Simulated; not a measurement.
Crystal: B5W2.

```
W B
1.0
     1.50550    0.86920    6.90690
    -1.50550    0.86920    6.90690
     0.00000   -1.73840    6.90690
W B
2 5
Direct
  0.92500 0.92500 0.92500
  0.07500 0.07500 0.07500
  0.50000 0.50000 0.50000
  0.66700 0.66700 0.66700
  0.33300 0.33300 0.33300
  0.81400 0.81400 0.81400
  0.18600 0.18600 0.18600
```

The cell isn't the ideal one: strained by -1 %.

A run of the program on this cell left the log below. Logs are shortened: lines on timing, memory, paths and dates and some standing lists are left out, and cuts for length are marked.

```text
Warning: output.stress: scf.convergence.dr2_threshold = 1e-7 eV (the SCF's general default) is looser than the 7e-10 eV advised for a printed stress (1e-10 eV for each atom of the cell: 7). What an SCF threshold leaves in a stress goes as its square root, and in the free energy as the threshold itself, and one threshold admits the most on a small cell: of the crystals measured, under no hybrid functional and no lock of the moments, on runs that ended without the residual-converged pass, on stresses that held no estimate of that error, the worst erred by over 100 MPa in a component at 1e-7 eV an atom and by under 5 at 1e-10. Every solve of this run answers to scf.convergence.dr2_threshold, and the tensor of one is reported: a single SCF on the reported geometry and on this run's grids (its basis.xc_grid and basis.ecutrho_ratio typed), with scf.convergence.dr2_threshold at 7e-10 eV or tighter, prints it and tightens no other solve. Else set scf.convergence.dr2_threshold to 7e-10 eV or tighter. The threshold is an SCF's pass mark: one that does not reach it within its budget of iterations ends unconverged, or closes short of it on a stop that the run arms, and scf.convergence.dr2_threshold's page says what that costs each kind of run
Warning: RAYON_NUM_THREADS=4 ignored (pool sized by the plan → 4); use --threads N
basis.fft_grid_basis auto: the FFT boxes are laid along the combinations [[1, 0, -1], [0, 1, -1], [0, 0, 1]] of the cell's own vectors, 3.011, 3.011 and 7.122 Å long. The dense box has 24×24×48 points. Along the cell's own vectors, as sized, it would have 48×48×48, 4.00 times as many. Of the 12 symmetry operations that the crystal satisfies within crystal.symmetry.tolerance (time reversal apart; of a slab, those that keep its plane) the dense box along the cell's own vectors carries 12, and the one as laid loses 8 of those. basis.fft_grid_basis: typed keeps the cell's own vectors: state it where this run's energies or levels are differenced outside the engine with another run's, or held beside a run that keeps those vectors.
Engine: dft, aarch64-unknown-linux-gnu
Pseudopotentials: kind: paw
Pseudopotential: W, paw, valence charge 14, recommended cutoff 420 eV (normal), W.paw
Pseudopotential: B, paw, valence charge 3, recommended cutoff 420 eV (normal), B.paw
Functional definition: PBE
  parameter kappa = 0.804
  parameter beta = 0.06672455060314922
  exchange = pbe_x(kappa = kappa, mu = beta*pi^2/3)
  correlation = pbe_c(beta = beta)
Crystal: 7 atoms, lattice volume = 54.229 Å³
Basis set: ecut = 420 eV, 1019 PW (Γ), FFT grids on a1−a3, a2−a3, a3, exchange–correlation on 48×48×96 points (8 copies of the dense FFT grid, shifted against one another)
Bands: 29, of which v1, the nominal top of the filled ones, is band 22 counted from 1 (21 counted from 0)
Symmetry: 12 space group operations
[... 86 lines left out ...]
  atom   7  B      0.00000000    -0.00000000    -0.00069129
  max |Σ_I F_I| component: 1.97e-31 eV/Å
--- Stress (GPa, compression-positive) ---
       31.783171       0.000000      -0.000000
        0.000000      31.783171       0.000000
       -0.000000       0.000000      33.000524
  P = ⅓ Tr σ = 32.1890 GPa (321.890 kbar)
--- Band table (eV; the first three rows and the last of 44) ---
  k-point 0: bands = ["-53.0270", "-53.0213", "-17.7412", "-17.5530", "-17.0980", "-17.0980", "-17.0857", "-17.0857", "3.7151", "7.2569", "9.9471", "14.8413", "15.5531", "16.5420", "16.5420", "16.9432", "16.9432", "18.0298", "18.0298", "19.5855", "19.5855", "19.8691", "21.1297", "21.1297", "22.5738", "22.5738", "24.0475", "24.5517", "24.5517"]
  k-point 1: bands = ["-53.0200", "-53.0143", "-17.7176", "-17.5355", "-17.2150", "-17.1998", "-17.1249", "-17.1122", "4.0841", "7.4853", "10.5777", "14.2749", "15.1256", "15.1710", "15.5453", "15.7861", "16.5835", "17.5550", "18.9333", "19.0968", "20.0951", "20.4429", "21.7148", "21.8111", "23.0215", "23.5409", "24.0122", "24.8574", "25.2484"]
  k-point 2: bands = ["-53.0041", "-52.9985", "-17.6641", "-17.4962", "-17.4701", "-17.4492", "-17.1845", "-17.1711", "5.1126", "8.1467", "11.4708", "12.0732", "13.4898", "13.7091", "15.1812", "15.7751", "15.8541", "16.5650", "17.7928", "20.3975", "20.5349", "21.5112", "22.5463", "23.2368", "23.2477", "24.4476", "24.8502", "25.7341", "26.1504"]
  k-point 43: bands = ["-53.0198", "-53.0145", "-17.6919", "-17.5623", "-17.2158", "-17.1989", "-17.1265", "-17.1106", "4.2935", "6.8270", "12.2453", "12.7505", "14.4010", "15.1253", "15.7229", "16.5252", "16.7851", "17.9803", "18.3498", "19.4590", "20.5944", "20.6315", "21.1790", "21.3648", "22.4337", "22.7727", "24.5231", "25.2014", "25.8904"]
--- Relaxed structure (4 steps of the walk, 4 accepted, 0 SCFs on fresh bases) ---
  F+E_penalty+E_count = -21547.06167180 eV   max|allowed force component| = 1.351e-3 eV/Å
  atoms:
    - { symbol: W, position: [0.9239270947035836, 0.9239270947035836, 0.9239270947035834] }
    - { symbol: W, position: [0.07607290529641675, 0.07607290529641675, 0.07607290529641673] }
    - { symbol: B, position: [0.5000000000000001, 0.5000000000000001, 0.5] }
    - { symbol: B, position: [0.6688298990782967, 0.6688298990782967, 0.6688298990782966] }
    - { symbol: B, position: [0.3311701009217035, 0.3311701009217035, 0.3311701009217035] }
    - { symbol: B, position: [0.8146205862811307, 0.8146205862811307, 0.8146205862811307] }
    - { symbol: B, position: [0.18537941371886946, 0.18537941371886946, 0.18537941371886943] }
```

Problem. Write the input and the command behind it.

Solution. Relaxation of the atoms with PBE, no spin polarisation. The files as run (others can give the same):

input.yaml
```yaml
crystal:
  lattice:
    - [1.5055, 0.8692008303, 6.9069]
    - [-1.5055, 0.8692008303, 6.9069]
    - [0.0, -1.7384016605, 6.9069]
  atoms:
    - { symbol: W, position: [0.925, 0.925, 0.925] }
    - { symbol: W, position: [0.075, 0.075, 0.075] }
    - { symbol: B, position: [0.5, 0.5, 0.5] }
    - { symbol: B, position: [0.667, 0.667, 0.667] }
    - { symbol: B, position: [0.333, 0.333, 0.333] }
    - { symbol: B, position: [0.814, 0.814, 0.814] }
    - { symbol: B, position: [0.186, 0.186, 0.186] }
hamiltonian:
  xc: pbe
  pseudopotentials: { kind: paw }
kpoints:
  mp_grid: { grid: [7, 7, 7] }
scf:
  occupations: { method: fermi_dirac, width: 0.05 }
output:
  forces: true
  stress: true
  eigenvalues: true
relax:
  f_tol: 0.01
  max_steps: 40
```

Potentials or basis: built-in PAW.
The run is started by
```console
$ dft run input.yaml --threads 4 --pin off --max-ram 11264MiB --backend cpu --events-out ev --progress --plain --runs-dir out
```

Caveat: the thresholds are loose for stress.

The PBE relaxation behind this (7 atoms in its input) needed 4.2 s on 4 threads of Arm Neoverse V2, with a peak memory of 0.4 GiB. The host was shared with other jobs. The program was a development build.
